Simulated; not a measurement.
Input and command of a calculation (plane waves; scalar-relativistic PAW potentials unless the input names others):

```yaml
crystal:
  lattice:
    - [2.1202012931, 1.2240987873, 14.112807993]
    - [-2.1202012931, 1.2240987873, 14.112807993]
    - [0.0, -2.4481975746, 14.112807993]
  atoms:
    - { symbol: Bi, position: [0.5242726706, 0.5909745242, 0.6153890971] }
    - { symbol: Bi, position: [0.4757273294, 0.4090254758, 0.3846109029] }
    - { symbol: Pb, position: [0.0, 0.0, 0.0] }
    - { symbol: Se, position: [0.8328730312, 0.885309249, 0.9045022368] }
    - { symbol: Se, position: [0.7292944884, 0.7057603865, 0.6971463074] }
    - { symbol: Se, position: [0.2707055116, 0.2942396135, 0.3028536926] }
    - { symbol: Se, position: [0.1671269688, 0.114690751, 0.0954977632] }
  symmetry: { detect: false }
basis:
  ecutwfc: 420
kpoints:
  mp_grid: { grid: [6, 6, 6], shift: [0.5, 0.5, 0.5] }
hamiltonian:
  xc: pbe
scf:
  occupations: { method: gaussian, width: 0.05 }
output:
  forces: true
  eigenvalues: true
  stress: true
```

```bash
dft run input.yaml --threads 2 --pin off --max-ram 5120MiB --backend cpu --events-out ev --progress --plain --runs-dir out
```

Abridged log:
```
Basis set: ecut = 420 eV, 4253 PW (Γ), FFT grids on a1−a3, a2−a3, a3, exchange–correlation on 60×60×192 points (8 copies of the dense FFT grid, shifted against one another)
Bands: 65, of which v1, the nominal top of the filled ones, is band 54 counted from 1 (53 counted from 0)
Symmetry: 1 space group operations
k-points: 108 of 216 (time reversal used)
SCF iter   1: F=—  HF=-58578.889344 eV  |F-HF|=—  |Δ(HF+E_count)|=         —  Δρ=1.18e-3  dr2=7.75e-3  ethr=1.77e-3  ⟨swp⟩=6.9  Hψ=26963  notcnv=0  defer=27
SCF iter   2: F=—  HF=-58578.886944 eV  |F-HF|=—  |Δ(HF+E_count)|=   2.40e-3  Δρ=6.59e-4  dr2=3.89e-3  ethr=7.18e-6  ⟨swp⟩=2.5  Hψ=12326  notcnv=0  defer=134
SCF iter   3: F=—  HF=-58578.886788 eV  |F-HF|=—  |Δ(HF+E_count)|=   1.56e-4  Δρ=3.78e-4  dr2=7.94e-4  ethr=3.61e-6  ⟨swp⟩=2.0  Hψ=7557  notcnv=0  defer=1
automatic band count: iteration 3 solves 63 bands in place of 65: the levels show a gap, and the empty bands left out lie too high to hold charge; the band table lists the bands solved (type scf.n_extra_bands for more)
SCF iter   4: F=—  HF=-58578.886916 eV  |F-HF|=—  |Δ(HF+E_count)|=   1.27e-4  Δρ=1.75e-4  dr2=7.74e-5  ethr=7.35e-7  ⟨swp⟩=2.0  Hψ=7333  notcnv=0  defer=1
SCF iter   5: F=—  HF=-58578.886833 eV  |F-HF|=—  |Δ(HF+E_count)|=   8.26e-5  Δρ=6.66e-5  dr2=1.29e-5  ethr=7.17e-8  ⟨swp⟩=2.0  Hψ=8357  notcnv=0  defer=1
SCF iter   6: F=—  HF=-58578.886852 eV  |F-HF|=—  |Δ(HF+E_count)|=   1.90e-5  Δρ=1.49e-5  dr2=8.62e-7  ethr=1.19e-8  ⟨swp⟩=2.2  Hψ=12589  notcnv=0  defer=1
SCF iter   7: F=—  HF=-58578.886853 eV  |F-HF|=—  |Δ(HF+E_count)|=   9.32e-7  Δρ=6.80e-6  dr2=1.51e-7  ethr=7.99e-10  ⟨swp⟩=2.0  Hψ=12448  notcnv=0  defer=1
SCF iter   8: F=-58578.886853 eV  HF=-58578.886853 eV  |F-HF|=1.44e-8  |Δ(HF+E_count)|=   2.76e-7  Δρ=1.90e-6  dr2=1.27e-8  ethr=9.26e-11  ⟨swp⟩=7.1  Hψ=25306  notcnv=0
SCF 1 converged in 8 iterations: F = -58578.886853 eV  dr2 = 1.27e-8
SCF converged after 8 iterations
Free energy (F): -58578.886853 eV
Harris-Foulkes:  -58578.886853 eV  (|F-HF|=1.44e-8)
Internal energy: -58578.886853 eV  (E = F + TS)
E sigma→0 (E₀):  -58578.886853 eV
Fermi energy:    7.585126 eV
--- Forces (eV/Å), atoms counted from 1 ---
  atom   1  Bi     0.07291769     0.07916975    -0.02236164
  atom   2  Bi    -0.07291800    -0.07917001     0.02236178
  atom   3  Pb    -0.00000020    -0.00000019    -0.00001228
  atom   4  Se     0.01438867     0.02163454    -0.00473754
  atom   5  Se    -0.01595543    -0.00950351    -0.01539404
  atom   6  Se     0.01595584     0.00950387     0.01539582
  atom   7  Se    -0.01438855    -0.02163446     0.00473788
--- Stress (GPa, compression-positive) ---
       -0.227183      -0.255592      -0.527267
       -0.255592       0.385199      -0.611953
       -0.527267      -0.611953       0.134734
  P = ⅓ Tr σ = 0.0976 GPa (0.976 kbar)
```

Apart from outputs and empty bands, the input differs from a reference run on usual settings in kpoints.mp_grid.shift: not typed → [0.5, 0.5, 0.5]; crystal.symmetry: not typed → {"detect": false}. The reference, at the same geometry (not necessarily relaxed), gave pressure 0.10 GPa, largest force 0.110 eV/Å, gap on the mesh 0.82 eV. This run converged in 8 SCF iterations (reference: 8) with an energy at zero smearing within 0.01 meV/atom of the reference's, pressure 0.10 GPa, largest force 0.110 eV/Å, gap on the mesh 0.81 eV.

The run took 75 s on 2 threads of Arm Neoverse V1, on a shared host, peak memory 1.2 GiB.